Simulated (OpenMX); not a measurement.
**MnS in OpenMX: the effect of Hubbard term**

MnS:

```
CELL_PARAMETERS angstrom
0.00000 2.60450 2.60450
2.60450 0.00000 2.60450
2.60450 2.60450 0.00000
ATOMIC_POSITIONS crystal
Mn 0.00000 0.00000 0.00000
S 0.50000 0.50000 0.50000
```

Alike in all runs:

| Property | Result |
| --- | --- |
| Program | OpenMX 3.8.5 |
| Task | density of states |
| Functional | PBE |
| Potentials or basis | OpenMX 2013 PBE set, Mn6.0-s3p2d2, S7.0-s2p2d1f1, grid cutoff 400 Ry |
| k mesh | 7 × 7 × 7 |
| Occupations | fermi-dirac, width 0.05 eV |
| Spin | collinear spin, ferromagnetic start |
| Starting moments | [4.0, 0.0] μB |
| Hubbard projector | dual |
| Start of the occupations | no orbital polarisation |
| Hubbard shell | Mn d |
| Mixing scheme | rmm-diisk |
| SCF threshold | 1e-07 Ha |
| Solver | band |
| Max SCF cycles | 120 |
| k mesh for the DOS | 9 × 9 × 9 |

```tsv
Hubbard term	gap on the mesh (eV)	moment (μB)
Mn U = 0 eV	none	4.71
Mn U = 2 eV	?	?
Mn U = 4 eV	0.78	5.00
Mn U = 6 eV	1.40	5.00
Mn U = 8 eV	1.46	5.00
```

**Question.** What does the run with Hubbard term Mn U = 2 eV give?

**Answer.** gap on the mesh none; moment 4.97 μB.

Worked out: A parabola through the other rows of the moment, of slope 0.0679 μB per eV there, gives 4.88 μB, against the run's 4.97.

Caveats: the basis of atomic orbitals isn't converged, which shifts pressures, moduli and gaps; a cell with one magnetic atom can't hold antiferromagnetic order, which such compounds often take; U acts on the first radial function of the shell alone, so its value doesn't carry over to other programs (some runs); an odd mesh through Γ misses points on the zone boundary, where band edges often lie (some runs).

A gap of «none» marks a metal or a gap under the smearing width.

Cost: 5 timed runs behind this (inputs of 2 atoms) took 2 to 2.1 min of wall time each (median 2 min), on one thread of Arm Neoverse V1. The hosts were shared with other jobs.
